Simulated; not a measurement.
## AgI under changes of volume

One of the cells (33.902 Å³/atom); the others are scaled copies at fixed shape and fractional positions:

```
I Ag
1.0
     0.00000    3.23650    3.23650
     3.23650    0.00000    3.23650
     3.23650    3.23650    0.00000
I Ag
1 1
Direct
  0.75000 0.75000 0.75000
  0.00000 0.00000 0.00000
```

Measurements of this composition are mostly on another form, of space group No. 229.

| Item | Value |
| --- | --- |
| Program | unnamed code |
| Functional | PBEsol |
| Potentials or basis | all-electron LAPW, scalar-relativistic |
| Cutoff | 270 eV (chosen from the basis error) |
| Basis error allowed | 0.0005 eV/atom |
| k mesh | 7 × 7 × 7 |
| Occupations | fermi-dirac, width 0.05 eV |
| Spin | no spin polarisation |

```tsv
volume (Å³/atom)	energy over the lowest point (meV/atom)	pressure (GPa)	gap on the mesh (eV)
31.868	?	?	?
32.546	3.11	1.1	1.19
33.224	0.00	0.4	1.20
33.902	0.01	-0.3	1.20
34.580	2.76	-0.9	1.20
35.258	7.92	-1.5	1.20
35.936	15.20	-1.9	1.21
```

**Question.** What does the run at 31.868 Å³/atom give?

**Answer.** Energy over the lowest point 9.78 meV/atom; pressure 2.0 GPa; gap on the mesh 1.19 eV.

Worked out: A Birch-Murnaghan fit of order 3 (a polynomial in V^(-2/3)) to the other rows has its minimum at 33.56 Å³/atom with B0 = V·E''(V) = 34 GPa and B' = 5.4. It gives 9.76 meV/atom at 31.868 Å³/atom, against the run's 9.78, and -dE/dV = 2.0 GPa, against 2.0. A straight line through the other rows of the gap, of slope 0.144 eV per unit of ln V (its deformation potential), extrapolates to 1.19 eV, against the run's 1.19.

Energies are extrapolated to zero smearing.

Caveats: spin-orbit coupling is left out, which moves the levels of the heavy elements.

The runs don't all hold the same shells in valence.

Cost: 7 timed runs behind this (PBEsol single point; inputs of 2 atoms) took 25 to 32 s of wall time each (median 29 s), on one thread of Arm Neoverse N1. Launch command: `dft run input.yaml --threads 1 --pin off --max-ram 3072MiB --backend cpu --events-out ev --progress --plain --runs-dir out`. The hosts were shared, and the program was a development build.
